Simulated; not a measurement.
**MnPd under changes of volume**

One of the cells (15.042 Å³/atom); the others are scaled copies at fixed shape and fractional positions:

```xyz
2
Lattice="3.1101 0.0000 0.0000 0.0000 3.1101 0.0000 0.0000 0.0000 3.1101" Properties=species:S:1:pos:R:3 pbc="T T T"
Pd    1.5551    1.5551    1.5551
Mn    0.0000    0.0000    0.0000
```

The cell comes from a database or a generator and needn't be the stable form of this composition.

| Property | Result |
| --- | --- |
| Program | unnamed code |
| Functional | HSE06 |
| Potentials or basis | built-in PAW |
| Cutoff | 420 eV (not typed: the program's choice for these potentials) |
| k mesh | 6 × 6 × 6 |
| Occupations | fermi-dirac, width 0.05 eV |
| Spin | collinear spin, ferromagnetic start |
| Starting moments | [0.0, 4.0] μB |

```tsv
volume (Å³/atom)	energy over the lowest point (meV/atom)	pressure (GPa)	moment (μB per cell)
14.139	61.84	14.4	4.83
14.440	38.59	10.7	4.84
14.741	21.80	7.7	4.85
15.042	9.95	5.1	4.85
15.343	2.89	2.6	4.85
15.644	0.00	0.3	4.85
15.944	?	?	?
```

Task: What does the run at 15.944 Å³/atom give?

Result: Energy over the lowest point 1.52 meV/atom; pressure -1.8 GPa; moment 4.85 μB per cell.

Worked out: A Birch-Murnaghan fit of order 3 (a polynomial in V^(-2/3)) to the other rows has its minimum at 15.74 Å³/atom, just outside them, with B0 = V·E''(V) = 95 GPa and B' = 6.1. It gives 0.58 meV/atom at 15.944 Å³/atom, against the run's 1.52, and -dE/dV = -1.2 GPa, against -1.8. A straight line through the other rows of the moment, of slope 0.0123 μB per Å³/atom, extrapolates to 4.86 μB, against the run's 4.85.

Energies are extrapolated to zero smearing.

Caveats: the magnetic or orbital state may not be the lowest; the PAW data sets come from PBE, with cores solved anew for the run's functional, which leaves a small shift of forces and pressure; the thresholds are loose for stress.

Cost: 7 timed runs behind this (HSE06 single point; inputs of 2 atoms) took 22 to 49 s of wall time each (median 29 s), on one NVIDIA H100 GPU, with 2 threads of AMD EPYC 7R13 (Zen 3). The hosts were shared, so the times are rough. The program was a development build.
